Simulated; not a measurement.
# PbO (Litharge) (P4/nmm): a series of runs

The runs below take PbO (Litharge) through elastic constants, Born charges and dielectric tensor, phonons, band structure, with PBEsol, PBE.

Program: an electronic-structure code. These are calculated values, not measurements. Logs are shortened: lines on timing, memory, paths and dates and some standing lists are left out, and cuts for length are marked.

## (1) The crystal as given

It takes space group P4/nmm (No. 129, tetragonal). Conventional cell: a = 3.990 Å, b = 3.990 Å, c = 5.010 Å, α = 90.00°, β = 90.00°, γ = 90.00°. Around Pb (site symmetry 4mm) lie 4 O at 2.33 Å. O (site symmetry -4m2) has 4 Pb at 2.33 Å as nearest neighbours.

## (2) Elastic constants, PBEsol

Input file input.yaml:

```yaml
crystal:
  lattice:
    - [3.99, 0.0, 0.0]
    - [0.0, 3.99, 0.0]
    - [0.0, 0.0, 5.01]
  atoms:
    - { symbol: Pb, position: [0.5, 0.0, 0.76] }
    - { symbol: Pb, position: [0.0, 0.5, 0.24] }
    - { symbol: O, position: [0.5, 0.5, 0.0] }
    - { symbol: O, position: [0.0, 0.0, 0.0] }
hamiltonian:
  xc: pbesol
  pseudopotentials: { kind: paw }
kpoints:
  mp_grid: { grid: [5, 5, 5] }
scf:
  occupations: { method: fixed }
output:
  forces: true
  stress: true
elastic:
  mode: clamped_ion
  stencil: two_point
```

Potentials or basis: built-in PAW.

Run with:

```sh
> dft run input.yaml --threads 2 --pin off --max-ram 5632MiB --backend cpu --events-out ev --progress --plain --runs-dir out
```

The log of the run:

```text
Warning: RAYON_NUM_THREADS=2 ignored (pool sized by the plan → 2); use --threads N
Engine: dft, x86_64-unknown-linux-gnu
Pseudopotentials: kind: paw
Pseudopotential: Pb, paw, valence charge 14, recommended cutoff 420 eV (normal), Pb.paw
Pseudopotential: O, paw, valence charge 6, recommended cutoff 420 eV (normal), O.paw
Functional definition: PBEsol
  exchange = pbesol_x
  correlation = pbesol_c
Crystal: 4 atoms, lattice volume = 79.760 Å³
Basis set: ecut = 420 eV, 1569 PW (Γ), exchange–correlation on 54×54×72 points (8 copies of the dense FFT grid, shifted against one another)
Bands: 24, of which v1, the nominal top of the filled ones, is band 20 counted from 1 (19 counted from 0)
Symmetry: 16 space group operations
Space group: P4/nmm (ITA 129), of the structure as read, at distance tolerance 4.3e-5 Å
k-points: 18 of 125
Non-local potential: Pb, projectors of the file, l = 0: 2, l = 1: 2, l = 2: 2, l = 3: 2
Non-local potential: O, projectors of the file, l = 0: 2, l = 1: 2, l = 2: 1
PAW form: soft (Blöchl's): semilocal exchange-correlation on the pseudo side does not see the compensation charge
PAW frozen core: Pb, regenerated for the run's functional, and the local potential with it (the file was generated under x = pbe(κ = 0.804, μ = 0.2195149727645171), c = pbe(β = 0.06672455060314922))
PAW frozen core: O, regenerated for the run's functional, and the local potential with it (the file was generated under x = pbe(κ = 0.804, μ = 0.2195149727645171), c = pbe(β = 0.06672455060314922))
PAW one-centre angular grid: Pb, 590 points (default); XC on 64 Gauss nodes
PAW one-centre angular grid: O, 110 points (default); XC on 64 Gauss nodes
Initial density: superposition of atomic densities (neutral atoms: chi_scale 0, normalization atom), corrected by the library's trained network
Initial wavefunctions: pseudopotential atomic-orbital guess
Functional: x = pbesol(κ = 0.804, μ = 0.12345679012345678), c = pbesol(β = 0.046)
SCF iter   1: F=—  HF=-24630.927972 eV  |F-HF|=—  |Δ(HF+E_count)|=         —  Δρ=1.33e-2  dr2=1.38e-1  ethr=1.77e-3  ⟨swp⟩=5.1  Hψ=1654  notcnv=0  defer=31
preconditioner: auto → Resta (q_TF=auto, 2.432 Å⁻¹)  ε∞=4.0  [insulator: Δε(μ)=1.448 eV  Ē_g=15.147 eV  n_scr=18 (ndim 8)  ℏωp=26.3 eV  f_vac=0.035  ε∞_Penn≈4.0]
SCF iter   2: F=—  HF=-24630.906758 eV  |F-HF|=—  |Δ(HF+E_count)|=   2.12e-2  Δρ=5.94e-3  dr2=2.46e-2  ethr=3.46e-4  ⟨swp⟩=2.1  Hψ=722  notcnv=0  defer=31
SCF iter   3: F=—  HF=-24630.901758 eV  |F-HF|=—  |Δ(HF+E_count)|=   5.00e-3  Δρ=9.21e-4  dr2=5.20e-4  ethr=6.16e-5  ⟨swp⟩=2.0  Hψ=583  notcnv=0  defer=31
SCF iter   4: F=—  HF=-24630.901748 eV  |F-HF|=—  |Δ(HF+E_count)|=   1.01e-5  Δρ=2.31e-4  dr2=4.83e-5  ethr=1.30e-6  ⟨swp⟩=2.0  Hψ=796  notcnv=0  defer=32
SCF iter   5: F=—  HF=-24630.901740 eV  |F-HF|=—  |Δ(HF+E_count)|=   8.51e-6  Δρ=5.62e-5  dr2=3.47e-6  ethr=1.21e-7  ⟨swp⟩=2.0  Hψ=563  notcnv=0  defer=29
SCF iter   6: F=—  HF=-24630.901738 eV  |F-HF|=—  |Δ(HF+E_count)|=   1.73e-6  Δρ=2.12e-5  dr2=5.63e-7  ethr=8.69e-9  ⟨swp⟩=2.3  Hψ=598  notcnv=0  defer=24
SCF iter   7: F=—  HF=-24630.901738 eV  |F-HF|=—  |Δ(HF+E_count)|=   1.59e-7  Δρ=3.72e-6  dr2=1.10e-8  ethr=1.41e-9  ⟨swp⟩=2.0  Hψ=561  notcnv=0  defer=24
SCF iter   8: F=—  HF=-24630.901738 eV  |F-HF|=—  |Δ(HF+E_count)|=   6.50e-9  Δρ=1.60e-6  dr2=2.16e-9  ethr=2.75e-11  ⟨swp⟩=2.1  Hψ=758  notcnv=0  defer=24
SCF iter   9: F=—  HF=-24630.901738 eV  |F-HF|=—  |Δ(HF+E_count)|=  2.40e-10  Δρ=4.90e-7  dr2=2.38e-10  ethr=5.41e-12  ⟨swp⟩=2.6  Hψ=703  notcnv=0  defer=24
SCF iter  10: F=—  HF=-24630.901738 eV  |F-HF|=—  |Δ(HF+E_count)|=  1.82e-11  Δρ=5.65e-8  dr2=2.54e-12  ethr=5.96e-13 (applied; sched 1.00e-12)  ⟨swp⟩=2.3  Hψ=723  notcnv=0  defer=24
SCF iter  11: F=—  HF=-24630.901738 eV  |F-HF|=—  |Δ(HF+E_count)|=  3.64e-12  Δρ=1.49e-8  dr2=2.11e-13  ethr=6.36e-15 (applied; sched 1.00e-12)  ⟨swp⟩=2.3  Hψ=796  notcnv=0  defer=24
SCF iter  12: F=-24630.901738 eV  HF=-24630.901738 eV  |F-HF|=7.28e-12  |Δ(HF+E_count)|=  3.64e-12  Δρ=2.53e-9  dr2=4.12e-15  ethr=1.00e-12  ⟨swp⟩=7.6  Hψ=2063  notcnv=0
SCF 1 converged in 12 iterations: F = -24630.901738 eV  dr2 = 4.12e-15
Crystal: 4 atoms, lattice volume = 79.600 Å³
Symmetry: 8 space group operations
k-points: 27 of 125
Initial density: handed on by an earlier stage of this run
Initial wavefunctions: those handed on with the density
iter 1 solved again at ethr=1.03e-7 eV; its pass at ethr=3.10e-3 eV (dr2=4.14e-5 eV) is discarded
SCF iter   1: F=—  HF=-24630.902388 eV  |F-HF|=—  |Δ(HF+E_count)|=         —  Δρ=1.92e-4  dr2=3.27e-5  ethr=1.03e-7  ⟨swp⟩=3.0  Hψ=3132  notcnv=0  defer=53
preconditioner: auto → Resta (q_TF=auto, 2.433 Å⁻¹)  ε∞=4.0  [insulator: Δε(μ)=1.561 eV  Ē_g=15.210 eV  n_scr=18 (ndim 8)  ℏωp=26.3 eV  f_vac=0.033  ε∞_Penn≈4.0]
SCF iter   2: F=—  HF=-24630.902363 eV  |F-HF|=—  |Δ(HF+E_count)|=   2.56e-5  Δρ=8.65e-5  dr2=9.43e-6  ethr=8.18e-8  ⟨swp⟩=3.0  Hψ=1285  notcnv=0  defer=35
SCF iter   3: F=—  HF=-24630.902364 eV  |F-HF|=—  |Δ(HF+E_count)|=   1.41e-6  Δρ=7.20e-5  dr2=3.61e-6  ethr=2.36e-8  ⟨swp⟩=3.0  Hψ=1197  notcnv=0  defer=32
SCF iter   4: F=—  HF=-24630.902365 eV  |F-HF|=—  |Δ(HF+E_count)|=   1.11e-6  Δρ=1.64e-5  dr2=2.27e-7  ethr=9.02e-9  ⟨swp⟩=2.0  Hψ=817  notcnv=0  defer=28
SCF iter   5: F=—  HF=-24630.902365 eV  |F-HF|=—  |Δ(HF+E_count)|=   8.71e-8  Δρ=3.47e-6  dr2=1.37e-8  ethr=5.68e-10  ⟨swp⟩=2.5  Hψ=1024  notcnv=0  defer=28
SCF iter   6: F=—  HF=-24630.902365 eV  |F-HF|=—  |Δ(HF+E_count)|=   1.20e-8  Δρ=1.05e-6  dr2=1.11e-9  ethr=3.43e-11  ⟨swp⟩=2.0  Hψ=858  notcnv=0  defer=28
SCF iter   7: F=—  HF=-24630.902366 eV  |F-HF|=—  |Δ(HF+E_count)|=   1.70e-9  Δρ=2.33e-7  dr2=5.42e-11  ethr=2.78e-12  ⟨swp⟩=2.0  Hψ=871  notcnv=0  defer=28
[... 41 lines left out ...]
SCF iter   2: F=—  HF=-24630.901712 eV  |F-HF|=—  |Δ(HF+E_count)|=   1.77e-5  Δρ=5.85e-5  dr2=4.25e-6  ethr=3.30e-8  ⟨swp⟩=1.6  Hψ=1256  notcnv=0  defer=50
SCF iter   3: F=—  HF=-24630.901711 eV  |F-HF|=—  |Δ(HF+E_count)|=   5.97e-7  Δρ=9.61e-6  dr2=1.27e-7  ethr=1.06e-8  ⟨swp⟩=2.5  Hψ=1456  notcnv=0  defer=50
SCF iter   4: F=—  HF=-24630.901709 eV  |F-HF|=—  |Δ(HF+E_count)|=   1.93e-6  Δρ=4.90e-6  dr2=1.94e-8  ethr=3.19e-10  ⟨swp⟩=2.5  Hψ=1553  notcnv=0  defer=43
[... 18 lines left out ...]
SCF iter   3: F=—  HF=-24630.901695 eV  |F-HF|=—  |Δ(HF+E_count)|=   1.69e-6  Δρ=8.04e-6  dr2=3.37e-8  ethr=4.16e-9  ⟨swp⟩=2.1  Hψ=1161  notcnv=0  defer=28
SCF iter   4: F=—  HF=-24630.901696 eV  |F-HF|=—  |Δ(HF+E_count)|=   1.59e-8  Δρ=4.88e-6  dr2=1.73e-8  ethr=8.43e-11  ⟨swp⟩=2.0  Hψ=906  notcnv=0  defer=28
SCF iter   5: F=—  HF=-24630.901696 eV  |F-HF|=—  |Δ(HF+E_count)|=   3.47e-9  Δρ=5.68e-7  dr2=1.32e-10  ethr=4.34e-11  ⟨swp⟩=2.0  Hψ=814  notcnv=0  defer=28
SCF iter   6: F=—  HF=-24630.901696 eV  |F-HF|=—  |Δ(HF+E_count)|=  2.29e-10  Δρ=1.92e-7  dr2=1.58e-11  ethr=3.30e-13 (applied; sched 1.00e-12)  ⟨swp⟩=2.0  Hψ=1189  notcnv=0  defer=28
SCF iter   7: F=—  HF=-24630.901696 eV  |F-HF|=—  |Δ(HF+E_count)|=  3.64e-11  Δρ=2.75e-8  dr2=4.92e-13  ethr=3.95e-14 (applied; sched 1.00e-12)  ⟨swp⟩=2.0  Hψ=1000  notcnv=0  defer=28
SCF iter   8: F=-24630.901696 eV  HF=-24630.901696 eV  |F-HF|=7.28e-12  |Δ(HF+E_count)|=  3.64e-12  Δρ=5.21e-9  dr2=2.40e-14  ethr=1.00e-12  ⟨swp⟩=5.2  Hψ=2506  notcnv=0
SCF 8 converged in 8 iterations: F = -24630.901696 eV  dr2 = 2.40e-14
iter 1 solved again at ethr=1.18e-11 eV; its pass at ethr=3.10e-3 eV (dr2=4.72e-9 eV) is discarded
SCF iter   1: F=—  HF=-24630.901711 eV  |F-HF|=—  |Δ(HF+E_count)|=         —  Δρ=1.50e-5  dr2=4.07e-9  ethr=1.18e-11  ⟨swp⟩=3.6  Hψ=3267  notcnv=0  defer=28
SCF iter   2: F=—  HF=-24630.901695 eV  |F-HF|=—  |Δ(HF+E_count)|=   1.58e-5  Δρ=7.60e-6  dr2=1.07e-9  ethr=1.02e-11  ⟨swp⟩=2.0  Hψ=1178  notcnv=0  defer=28
SCF iter   3: F=—  HF=-24630.901696 eV  |F-HF|=—  |Δ(HF+E_count)|=   3.57e-7  Δρ=5.91e-7  dr2=2.24e-10  ethr=2.68e-12  ⟨swp⟩=2.0  Hψ=853  notcnv=0  defer=28
SCF iter   4: F=—  HF=-24630.901696 eV  |F-HF|=—  |Δ(HF+E_count)|=  4.00e-11  Δρ=9.10e-8  dr2=2.57e-12  ethr=5.60e-13 (applied; sched 1.00e-12)  ⟨swp⟩=2.0  Hψ=805  notcnv=0  defer=28
SCF iter   5: F=—  HF=-24630.901696 eV  |F-HF|=—  |Δ(HF+E_count)|=  3.64e-12  Δρ=3.28e-8  dr2=2.02e-13  ethr=6.43e-15 (applied; sched 1.00e-12)  ⟨swp⟩=2.4  Hψ=1017  notcnv=0  defer=28
SCF iter   6: F=-24630.901696 eV  HF=-24630.901696 eV  |F-HF|=1.46e-11  |Δ(HF+E_count)|=    0.00e0  Δρ=6.08e-9  dr2=3.79e-14  ethr=1.00e-12  ⟨swp⟩=5.0  Hψ=2224  notcnv=0
SCF 9 converged in 6 iterations: F = -24630.901696 eV  dr2 = 3.79e-14
SCF converged after 12 iterations
Free energy (F): -24630.901738 eV
Harris-Foulkes:  -24630.901738 eV  (|F-HF|=7.28e-12)
Internal energy: -24630.901738 eV  (E = F + TS)
E sigma→0 (E₀):  -24630.901738 eV
Fermi energy:    8.288908 eV
--- Per-component energies (eV) ---
  E_band       = -110.335818
  E_kinetic    = 925.764743
  E_local      = -3094.934045  (includes V_loc(G=0)·N_el)
  E_nonlocal   = 802.831703
  E_hartree    = 1225.588329
  E_xc         = -582.576221
  E_vxc        = -451.040208  (∫ρ·V_xc dr)
  E_paw        = -20817.405891  (= ΣΔE_a)
  E_vpaw       = -744.139472  (= ΣTr[D̂ρ^β])
  E_aug_tail   = 0.004804  (compensation charges beyond the density's cutoff)
  E_ewald      = -3090.369968
  E_core_change = 0.194809  (= ΣΔE_core)
  E_smearing   = -0.000000  (= −TS)
  E_closure    = 0.000000  (closes the sum)
  Σ components = -24630.901738   (vs F -24630.901738, Δ=0.00e0)
--- Forces (eV/Å), atoms counted from 1 ---
  atom   1  Pb     0.00000000     0.00000000     0.32888408
  atom   2  Pb     0.00000000     0.00000000    -0.32888408
  atom   3  O      0.00000000     0.00000000     0.00000000
  atom   4  O      0.00000000     0.00000000     0.00000000
  max |Σ_I F_I| component: 5.55e-17 eV/Å
--- Stress (GPa, compression-positive) ---
       -0.779555       0.000000       0.000000
        0.000000      -0.779555       0.000000
        0.000000       0.000000      -1.143801
  P = ⅓ Tr σ = -0.9010 GPa (-9.010 kbar)
--- Band table (eV; the first three rows and the last of 18) ---
  k-point 0: bands = ["-9.9023", "-9.3809", "-7.6469", "-7.6469", "-7.5833", "-7.5741", "-7.4952", "-7.4205", "-7.4205", "-7.4187", "-7.3960", "-6.0601", "1.1403", "1.5502", "4.0965", "4.0965", "6.6432", "6.7213", "6.7213", "8.2889", "10.6530", "13.8150", "13.8152", "13.8152"]
  k-point 1: bands = ["-9.8931", "-9.3747", "-7.6310", "-7.6310", "-7.5867", "-7.5673", "-7.4868", "-7.4397", "-7.4397", "-7.4249", "-7.4046", "-6.0548", "0.2886", "2.6457", "4.1531", "4.1531", "6.6280", "6.7125", "6.7125", "8.0764", "10.3875", "12.9816", "12.9816", "13.4695"]
  k-point 2: bands = ["-9.8782", "-9.3645", "-7.6070", "-7.5949", "-7.5949", "-7.5361", "-7.4810", "-7.4810", "-7.4668", "-7.4398", "-7.4246", "-6.0463", "-0.2829", "3.7414", "4.2494", "4.2494", "6.6045", "6.6952", "6.6952", "7.4981", "10.2412", "12.2814", "12.2814", "12.6140"]
  k-point 17: bands = ["-9.5738", "-9.5281", "-7.5533", "-7.5207", "-7.5013", "-7.4769", "-7.4607", "-7.4607", "-7.4433", "-7.4353", "-6.6700", "-6.5019", "0.2091", "0.4945", "4.0313", "4.6378", "6.2026", "6.5431", "6.9262", "7.2931", "11.3202", "11.3996", "12.6051", "13.7698"]
--- Elastic constants: 4 strain directions × 2 members + reference (group order 16) ---
  dense FFT box of the reference and of every strained cell: 27×27×36
  strains applied: 11, 33, 23, 12; error gains: componentwise 1.00 (the most a stress slope's error grows in a printed constant), spectral 1.41 (1 for all six strains in a standard setting)
  C = ∂σ_k/∂η_j (tension-positive GPa; Voigt order 11 22 33 23 13 12):
       127.994     65.829     59.739      0.000      0.000     -0.000
        65.829    127.994     59.739      0.000      0.000     -0.000
        59.430     59.430     94.920      0.000      0.000     -0.000
         0.000      0.000      0.000     39.523      0.000      0.000
         0.000      0.000      0.000      0.000     39.523      0.000
        -0.000      0.000      0.000      0.000      0.000     59.164
  reference stress σ⁰ (GPa):      0.780      0.780      1.144     -0.000     -0.000     -0.000
  C* (energy form; C + prestress term) asymmetry max|C*_kj − C*_jk| = 5.590e-2 GPa — a small one proves nothing (zero by symmetry where the batch's group is 432, −43m or m−3m); a large one is finite-difference/SCF noise where every solve meets its electron count
  moduli (Voigt/Reuss/Hill, GPa): K = 80.10/77.74/78.92   G = 38.70/35.16/36.93   E = 95.84   ν = 0.298
  mechanically stable: yes (min eigenvalue of sym C = 39.52 GPa)
  strain η (Voigt 11):  stress-route row diagonal C_11 = 127.99 GPa, energy-path curvature d²(F+E_count+ΔE)/dδ²/Ω₀ = 127.97 GPa
         δ    σ_11 (GPa)             F (eV)   n_scf  n_hpsi   n_pw
    -2.000e-3       0.5214      -24630.9023655      10   14376   1570
     2.000e-3       1.0334      -24630.9009015       6   10616   1577
  strain η (Voigt 33):  stress-route row diagonal C_33 = 94.92 GPa, energy-path curvature d²(F+E_count+ΔE)/dδ²/Ω₀ = 95.05 GPa
         δ    σ_33 (GPa)             F (eV)   n_scf  n_hpsi   n_pw
    -2.000e-3       0.9535      -24630.9027718       9    9047   1570
     2.000e-3       1.3332      -24630.9005607       6    7093   1577
  strain η (Voigt 23):  stress-route row diagonal C_44 = 39.52 GPa, energy-path curvature d²(F+E_count+ΔE)/dδ²/Ω₀ = 39.30 GPa
         δ    σ_23 (GPa)             F (eV)   n_scf  n_hpsi   n_pw
    -2.000e-3      -0.0790      -24630.9017091       9   19477   1574
     2.000e-3       0.0790      -24630.9017091       6   14791   1574
  strain η (Voigt 12):  stress-route row diagonal C_66 = 59.16 GPa, energy-path curvature d²(F+E_count+ΔE)/dδ²/Ω₀ = 58.63 GPa
         δ    σ_12 (GPa)             F (eV)   n_scf  n_hpsi   n_pw
    -2.000e-3      -0.1183      -24630.9016955       8   12152   1574
     2.000e-3       0.1183      -24630.9016955       6    9908   1574
```

It took 48 s on 2 threads of Intel Xeon at 2.50GHz (Skylake/Cascade Lake), shared host; peak memory 0.41 GiB.

Results:

- Free energy: -24630.9017 eV
- Pressure: -0.9 GPa
- Largest force: 0.329 eV/Å
- Band gap on the k mesh: 1.57 eV, indirect (least direct gap 2.31 eV)
- Voigt bulk modulus: 80 GPa

Forces on the atoms (eV/Å):
```
Pb   0.000  0.000  0.329
Pb   0.000  0.000 -0.329
O    0.000  0.000  0.000
O    0.000  0.000  0.000
```

Elastic tensor in Voigt notation (GPa, ions clamped, in the Cartesian axes of the cell as first typed):
```
128  66  60   0   0   0
 66 128  60   0   0   0
 59  59  95   0   0   0
  0   0   0  40   0   0
  0   0   0   0  40   0
  0   0   0   0   0  59
```

Caveat: odd divisions of the mesh miss points on the zone boundary, where band edges often lie, so the gap on the mesh can be too wide; the pressure holds a Pulay correction of +0.3 GPa for the finite cutoff; spin-orbit coupling is left out, which as a rule narrows the gap of such compounds by several tenths of an eV; the PAW data sets come from PBE, with cores solved anew for the run's functional, which leaves a small shift of forces and pressure. Expect the measured gap to be larger: semilocal functionals such as PBEsol lack the derivative discontinuity.

(Part 1 of 2 ends here.)
